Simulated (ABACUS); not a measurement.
SiO2: equation of state with r2SCAN

SiO2:

```
CELL_PARAMETERS angstrom
-2.47729 2.47729 3.65567
2.47729 -2.47729 3.65567
2.47729 2.47729 -3.65567
ATOMIC_POSITIONS crystal
Si 0.75000 0.25000 0.50000
Si 0.00000 0.00000 0.00000
O 0.87500 0.02821 0.65321
O 0.77821 0.12500 0.15321
O 0.97179 0.62500 0.84679
O 0.37500 0.22179 0.34679
```

The cell comes from a database or a generator and needn't be the stable form of this composition.

```yaml
Program: ABACUS 3.10.1
Task: equation of state
Functional: r2SCAN
Potentials_or_basis: SG15 ONCV 1.2 PBE
Cutoff: 1320 eV
Density_cutoff: 5279 eV
Basis: plane waves
k_mesh: 5 × 5 × 5
Occupations: fermi-dirac, width 0.05 eV
Spin: no spin polarisation
Radial_cutoff_of_the_potentials_pseudo_rcut: 7 bohr
SCF_threshold_on_the_density: 1e-08
Max_SCF_steps: 100
Eigensolver: dav
Mixing: broyden
Mixing_share: 0.7
Symmetry_key: 1
Bands: 20
```

```
Equilibrium volume                        : 15.06 Å³/atom
Bulk modulus at fixed shape and positions : 161 GPa
Pressure derivative of the bulk modulus   : 5.2 (rough: it moves with the points fitted)
```

Energy against volume, from the lowest point:
```tsv
volume (Å³/atom)	energy (meV/atom)
14.059	37.43
14.657	4.55
15.256	0.00
15.854	17.55
```

All runs of the series together: 3.6 min on 4 threads of Intel(R) Xeon(R) 6975P-C (Granite Rapids), with other jobs on the host.

Caveat: the cell was scaled at fixed shape and fractional positions, which overstates the stiffness of a crystal with free parameters, most of all of layers and chains; the potentials were made for another functional, which shifts forces and pressure.
